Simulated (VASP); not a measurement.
# Te: how does this run end? (gap renormalisation by electron-phonon coupling)

Te, P3_121 (no. 152), 3 atoms in the cell. LDA, electron-phonon self-energy by perturbation theory (Fan-Migdal and Debye-Waller); PAW potentials Te (LDA set).

INCAR.step1:
```
ALGO = Normal
EDIFF = 1E-8
EDIFFG = -0.001
EFERMI = MIDGAP
ENCUT = 300
GGA = CA
IBRION = 2
ISIF = 3
ISMEAR = 0
LASPH = True
LCHARG = False
LREAL = False
LWAVE = False
NELM = 100
NSW = 60
PREC = Accurate
SIGMA = 0.01
```

INCAR.step2:
```
ALGO = Normal
EDIFF = 1E-6
EFERMI = MIDGAP
ELPH_POT_GENERATE = True
ELPH_POT_LATTICE = 4.2749877475 0.0000000000 0.0000000000 -2.1374938738 3.7022479903 0.0000000000 0.0000000000 0.0000000000 5.9360160175
ENCUT = 300
GGA = CA
IBRION = 6
ISMEAR = 0
KPAR = 2
LASPH = True
LCHARG = False
LREAL = False
LWAVE = False
NELM = 100
NFREE = 2
NSW = 1
POTIM = 0.015
PREC = Accurate
SIGMA = 0.01
```

INCAR.step3:
```
ALGO = Normal
EDIFF = 1E-8
EFERMI = MIDGAP
ELPH_IGNORE_IMAG_PHONONS = True
ELPH_MODE = RENORM
ELPH_NBANDS = -2
ELPH_SELFEN_DELTA = 0.01
ELPH_SELFEN_TEMPS = 0 100 200 300 400 500 600
ENCUT = 180
GGA = CA
ISMEAR = 0
KPAR = 8
KPOINTS_OPT_MODE = 2
LASPH = True
LCHARG = False
LREAL = False
LWAVE = False
NELM = 100
PREC = Accurate
SIGMA = 0.01
```

KPOINTS.step1:
```
k-points
0
Gamma
  8 8 5
```

KPOINTS.step2:
```
Automatic mesh
0
Gamma
  2 2 2
  0 0 0
```

KPOINTS.step3:
```
Automatic mesh
0
Gamma
  5 5 4
  0 0 0
```

KPOINTS_ELPH:
```
Automatic mesh
0
Gamma
  4 4 3
  0 0 0
```

POSCAR.step1:
```
Te
1.0
    4.4540000000      0.0000000000      0.0000000000
   -2.2270000000      3.8572771485      0.0000000000
    0.0000000000      0.0000000000      5.9240000000
Te
3
Direct
    0.7310000000      0.7310000000      0.0000000000
    0.0000000000      0.2690000000      0.6666666667
    0.2690000000      0.0000000000      0.3333333333
```

POSCAR.step2:
```
Te
 1.0000000000000000
     8.5499754950279030    0.0000000000000000    0.0000000000000000
    -4.2749877475139515    7.4044959805061943    0.0000000000000000
     0.0000000000000000    0.0000000000000000    5.9360160175093597
 Te
  12
Direct
  0.3563332630348977  0.3563332630348968  0.0000000000000000
  0.3563332630348977  0.8563332630348969  0.0000000000000000
  0.8563332630348975  0.3563332630348968  0.0000000000000000
  0.8563332630348977  0.8563332630348969  0.0000000000000000
  0.0000000000000008  0.1436667369651032  0.6666666667000030
  0.0000000000000008  0.6436667369651032  0.6666666667000030
  0.5000000000000007  0.1436667369651032  0.6666666667000030
  0.5000000000000007  0.6436667369651032  0.6666666667000030
  0.1436667369651014  0.0000000000000000  0.3333333332999969
  0.1436667369651014  0.4999999999999999  0.3333333332999969
  0.6436667369651013  0.0000000000000000  0.3333333332999969
  0.6436667369651013  0.4999999999999999  0.3333333332999969
```

Commands (each step's output is kept before the next begins):
```
cat potpaw_LDA.64/Te/POTCAR > POTCAR
cp INCAR.step1 INCAR
cp KPOINTS.step1 KPOINTS
cp POSCAR.step1 POSCAR
mpirun -np 8 vasp_std > vasp.out
cp CONTCAR POSCAR
cp INCAR.step2 INCAR
cp KPOINTS.step2 KPOINTS
cp POSCAR.step2 POSCAR
mpirun -np 8 vasp_std > vasp.out
cp CONTCAR_ELPH POSCAR
cp INCAR.step3 INCAR
cp KPOINTS.step3 KPOINTS
mpirun -np 8 vasp_std > vasp.out
```

## Answer

VASP stops with «error: fft grid from phelel 24 24 36 different from wf 20 20 28».

Cause: cutoff changed after the potential, grids differ.

Changes that mend it:
```
(step 3)
- ENCUT = 180
+ ENCUT = 300
```

Timing: 3 timed runs behind this (inputs of 3 atoms; 1 unconverged or failed) lasted 85 s to 51 min of wall time each, on 8 MPI ranks of Intel Xeon 6975P-C (Granite Rapids). The hosts were shared, so the times are rough.
